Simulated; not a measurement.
The system is LuP.

```
Lu P
1.0
     0.00000    2.76186    2.76186
     2.76186    0.00000    2.76186
     2.76186    2.76186    0.00000
Lu P
1 1
Direct
  0.00000 0.00000 0.00000
  0.50000 0.50000 0.50000
```

The cell comes from a database or a generator and needn't be the stable form of this composition.

Base run:

* Program: an electronic-structure code
* Functional: r2SCAN0 form with a typed share of exact exchange
* Potentials or basis: built-in PAW
* Cutoff: 500 eV (not typed: the program's choice for these potentials)
* k mesh: 5 × 5 × 5
* Occupations: fermi-dirac, width 0.05 eV
* Spin: no spin polarisation

Its results: band gap on the k mesh 1.36 eV, indirect (least direct gap 3.14 eV); pressure 2.5 GPa.

Q: The run is repeated on the same cell with these changes: share of exact exchange from 0.5 to 0. What comes out?

A: Band gap on the k mesh none (metal or under the smearing width); pressure -0.1 GPa.

Caveats: some runs use coarse meshes; the PAW data sets come from PBE, with cores solved anew for the run's functional, which leaves a small shift of forces and pressure; odd divisions of the mesh miss points on the zone boundary, where band edges often lie, so the gap on the mesh can be too wide (some runs); spin-orbit coupling is left out, which moves the levels of the heavy elements (some runs); the thresholds are loose for stress (some runs).

A k mesh can miss the band edges.

Time and hardware: of two timed runs behind this (inputs of 2 atoms), the shorter took 0.62 s of wall time and the longer 15 s, on 2 threads of AMD EPYC 9R45 (Zen 5). Launch command: `dft run input.yaml --threads 2 --pin off --max-ram 5632MiB --backend cpu --events-out ev --progress --plain --runs-dir out`. The hosts were shared, and the program was a development build.
